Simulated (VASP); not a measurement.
# GaN (a cell with a defect) in VASP: a series of runs, part 2 of 2

VASP 6.6.1. Earlier steps stand in the parts before.

## 3. Single point, HSE06, collinear spin, ferromagnetic start

Input file POSCAR:

```
GaN                                     
1.0
   -3.2177240000     -5.5732640000      5.2440550000
    6.4354500000      0.0000000000      5.2440550000
   -3.2177260000      5.5732640000      5.2440550000
  Ga              N             
    23    23
Direct
     0.6677579362778907    0.3381689856553645    0.9981517510329152
     0.9963515315438221    0.6681868595933336    0.3376444526005141
     0.6655951928528990    0.8217824374051219    0.5035694744951760
     0.0062904647521539    0.1450252511316336    0.8722350618644960
     0.2035483028610074    0.3438849473462539    0.4757158235753729
     0.5045250147243531    0.6655093164926513    0.8321069991731870
     0.8291937545289947    0.9923413797363477    0.1662937982841039
     0.3369596406004530    0.5037304213777277    0.1599822321531238
     0.3347451467626831    0.0014146214898860    0.6675929781906360
     0.1666084590373059    0.8282541437955413    0.9994254111722517
     0.4966143155290700    0.1664741955603077    0.3287391801520512
     0.6687414974994665    0.5036290950290083    0.3348427062870249
     0.5056558118074496    0.3356540317702806    0.6718233820575018
     0.8331215207633336    0.6642815580678064    0.9970218301377460
     0.4989118383691441    0.8323859019687112    0.1669458800602284
     0.8036293292099416    0.1413960105448978    0.4745707920754644
     0.9965217089064144    0.3376392349245576    0.1680678348190233
     0.3329660790169160    0.6709543302379758    0.4997066185679924
     0.6642649543881924    0.9984653723697988    0.8337362288553829
     0.1622802349808702    0.5014697516958733    0.8303127004558105
     0.1645323406059445    0.9974957813930205    0.3315388502529419
     0.9979324537801656    0.8279178824935787    0.6658650157270769
     0.3373478088393603    0.1663193193978833    0.9996300575702344
     0.6206397894995593    0.2944196952285369    0.4584807194394008
     0.4593533396624558    0.1257354635935548    0.7914877465970573
     0.7913993146271302    0.4583738228963427    0.1264878395734057
     0.4569339843849489    0.6254040210556933    0.2926895395554650
     0.7915956236038073    0.9583258181761364    0.6274963733743500
     0.9582263426971604    0.1267605186747127    0.2909687638652668
     0.2928480933818468    0.4589697276339076    0.6245542535111130
     0.6254697837436151    0.7933540404534460    0.9605584006490596
     0.1260448110334087    0.2925087171264327    0.9606253951667866
     0.1253780898066337    0.7936057203173461    0.4589739147426889
     0.9680723679652379    0.6350033105239302    0.8020371161603123
     0.2909378653117079    0.9594125495196317    0.1244327620730123
     0.7907264459177568    0.6315436307111337    0.4461688881272006
     0.6123146397399799    0.4570941652036253    0.8022569837110451
     0.9597164044437744    0.7924921056720792    0.1256024998494496
     0.6235499411501833    0.9610642866812373    0.2961613650184858
     0.1249025574119461    0.4612725611269678    0.2894077066157799
     0.4566530731968662    0.7938588264017875    0.6269170447958294
     0.7894414565175699    0.1256600706710123    0.9591924532657098
     0.2925639358271842    0.6254417522573759    0.9555280970647071
     0.2876544646971778    0.1249717190640832    0.4590770433636279
     0.1251334945702044    0.9624602776515555    0.7878807407197689
     0.4579061231720165    0.2927660398819096    0.1259663432002149
```

Input file INCAR.step1:

```
  ALGO = Normal
  AMIX = 0.2
  AMIX_MAG = 0.8
  BMIX = 1E-4
  BMIX_MAG = 1E-4
  EDIFF = 1E-5
  ENCUT = 400
  GGA = PE
  ICORELEVEL = 1
  ISIF = 2
  ISMEAR = 0
  ISPIN = 2
  LASPH = True
  LCHARG = False
  LORBIT = 11
  LREAL = Auto
  LUSENCCL = False
  LWAVE = True
  MAGMOM = 0 0 0 0 0 0 0 0 0 0 0 0 0 0 0 0 0 0 0 0 0 0 0 0 0 0 0 0 0 0 0 0 0 0.333333 0 0.333333 0.333333 0 0 0 0 0 0 0 0 0
  NBANDS = 240
  NELECT = 413.0
  NELM = 150
  PREC = Normal
  SIGMA = 0.01
```

Input file INCAR.step2:

```
  ALGO = Normal
  AMIX = 0.2
  AMIX_MAG = 0.8
  BMIX = 1E-4
  BMIX_MAG = 1E-4
  EDIFF = 1E-6
  ENCUT = 400
  GGA = PE
  HFSCREEN = 0.2
  ICORELEVEL = 1
  ISIF = 2
  ISMEAR = 0
  ISPIN = 2
  ISTART = 1
  LASPH = True
  LCHARG = False
  LHFCALC = True
  LORBIT = 11
  LREAL = Auto
  LUSENCCL = False
  LWAVE = False
  MAGMOM = 0 0 0 0 0 0 0 0 0 0 0 0 0 0 0 0 0 0 0 0 0 0 0 0 0 0 0 0 0 0 0 0 0 0.333333 0 0.333333 0.333333 0 0 0 0 0 0 0 0 0
  NBANDS = 240
  NELECT = 413.0
  NELM = 150
  PREC = Normal
  PRECFOCK = Fast
  SIGMA = 0.01
```

Input file KPOINTS:

```
k-points
0
Gamma
  1 1 1
```

Potentials or basis: VASP PAW PBE potentials, release 64 (Ga_d, N).

Started as:

```
$ cat potpaw_PBE.64/Ga_d/POTCAR potpaw_PBE.64/N/POTCAR > POTCAR
$ cp INCAR.step1 INCAR
$ mpirun -np 1 vasp_gam > vasp.out
$ cp INCAR.step2 INCAR
$ mpirun -np 1 vasp_gam > vasp.out
```

It took 70 min on 1 × NVIDIA H100 80GB with 1 thread of AMD EPYC 7R13 (Zen 3), shared host; peak memory 1.3 GiB.

Results (log left out):

```yaml
Free_energy: -339.0487 eV
Largest_force: 0.817 eV/Å
Band_gap_on_the_k_mesh: 0.68 eV, direct
Net_moment: 1.00 μB per cell
Site_moments: Ga -0.00, +0.00, -0.01; N +0.00, +0.01, -0.00, +0.41, +0.06, +0.17, +0.03, +0.02 μB
Valence_electrons_inside_the_program's_atomic_spheres: Ga 11.81, 11.80, 11.83, 11.78, 11.79, 11.77, 11.76, 11.82; N 3.69, 3.70, 3.65, 3.68, 3.67
```

Forces in eV/Å, atoms in the order of the input:
```
Ga   0.286  0.074 -0.107
Ga   0.124  0.475 -0.308
Ga  -0.288 -0.288 -0.326
Ga  -0.326  0.305  0.108
Ga   0.031 -0.444  0.106
Ga  -0.211 -0.234 -0.116
Ga  -0.050  0.131 -0.092
Ga  -0.145  0.040  0.040
Ga  -0.084 -0.126  0.007
Ga  -0.014  0.140  0.225
Ga  -0.020 -0.132 -0.049
Ga   0.088 -0.019  0.480
Ga  -0.045 -0.033  0.270
Ga  -0.043  0.801  0.157
Ga  -0.082  0.033  0.123
Ga   0.106  0.040 -0.428
Ga   0.040  0.105  0.073
Ga   0.049 -0.147  0.106
Ga   0.050  0.048  0.001
Ga  -0.644 -0.409  0.245
Ga  -0.003 -0.023  0.046
Ga   0.664 -0.377  0.006
Ga  -0.060 -0.069  0.169
N   -0.256 -0.063 -0.083
N   -0.010  0.052 -0.095
N    0.033 -0.205 -0.072
N    0.122 -0.017 -0.162
N    0.011 -0.031  0.205
N   -0.039  0.059  0.050
N    0.126  0.183 -0.230
N   -0.034 -0.059 -0.012
N    0.062 -0.014 -0.274
N   -0.060  0.093  0.064
N    0.015  0.092  0.216
N    0.035  0.004 -0.056
N    0.250 -0.266  0.133
N   -0.052  0.349  0.171
N    0.176 -0.416 -0.156
N    0.243 -0.059  0.014
N   -0.204 -0.077  0.000
N    0.038  0.067 -0.013
N   -0.179 -0.188  0.080
N    0.257  0.240 -0.418
N    0.143  0.064  0.086
N   -0.040  0.129 -0.139
N   -0.060  0.169 -0.044
```

Levels at points of the mesh, in eV from the valence-band top:
Spin up:
```csv
k point,band 203,band 204,band 205,band 206,band 207,band 208,band 209,band 210,band 211,band 212
"(0.00, 0.00, 0.00)",-1.43,-1.35,-1.16,-1.03,-0.48,1.24,2.83,3.90,4.07,4.66
```
Spin down:
```tsv
k point	band 203	band 204	band 205	band 206	band 207	band 208	band 209	band 210
(0.00, 0.00, 0.00)	-1.27	-1.16	-0.84	0.00	0.68	1.25	2.85	3.90
```

Core levels (eV, on the scale of the bands):
```tsv
atom	levels
1 Ga	1s -10216.3, 2s -1249.7, 2p -1086.2, 3s -136.5, 3p -87.2
2 Ga	1s -10216.2, 2s -1249.6, 2p -1086.1, 3s -136.4, 3p -87.2
3 Ga	1s -10216.3, 2s -1249.7, 2p -1086.2, 3s -136.5, 3p -87.3
4 Ga	1s -10217.8, 2s -1251.2, 2p -1087.7, 3s -137.9, 3p -88.7
5 Ga	1s -10217.7, 2s -1251.2, 2p -1087.6, 3s -137.9, 3p -88.6
6 Ga	1s -10216.3, 2s -1249.7, 2p -1086.1, 3s -136.5, 3p -87.2
```

Caveat: the cell is charged against a uniform background, so pressure and absolute levels hang on convention; the PAW data sets were made with another functional, which shifts forces and pressure a little.
